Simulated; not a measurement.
Crystal: VClO.

```xyz
6
Lattice="3.3000 0.0000 0.0000 0.0000 3.7800 0.0000 0.0000 0.0000 7.9100" Properties=species:S:1:pos:R:3 pbc="T T T"
V     1.6500    0.0000    7.0019
V     0.0000    1.8900    0.9081
Cl    0.0000    0.0000    5.3163
Cl    1.6500    1.8900    2.5937
O     0.0000    0.0000    0.3623
O     1.6500    1.8900    7.5477
```

Base run:

```yaml
Program: an electronic-structure code
Functional: LDA
Potentials_or_basis: all-electron LAPW, scalar-relativistic
Cutoff: 378 eV
Density_cutoff: 1513 eV
Basis_error_allowed: 0.002 eV/atom
k_mesh: 8 × 7 × 4
Occupations: fermi-dirac, width 0.05 eV
Spin: collinear spin, ferromagnetic start
Starting_moments: "[2.0, 2.0, 0.0, 0.0, 0.0, 0.0] μB"
```

Its results: pressure -6.7 GPa; net moment 4.00 μB per cell; site moments V +1.69; Cl -0.00; O -0.01 μB; largest force 0.510 eV/Å.

Question: The run is repeated on the same cell with these changes: functional from LDA to r2SCAN. What comes out?

Answer: Pressure 1.0 GPa; net moment 4.00 μB per cell; site moments V +1.72; Cl +0.01; O +0.01 μB; largest force 0.117 eV/Å.

Not every run made on this cell is shown here.

Wall-clock times with 6 atoms in the input: LDA band structure, 88 s; r2SCAN band structure, 2.6 min. They ran on 4 threads of Arm Neoverse V2. This isn't a like-for-like benchmark. The hosts were shared, and the program was a development build.
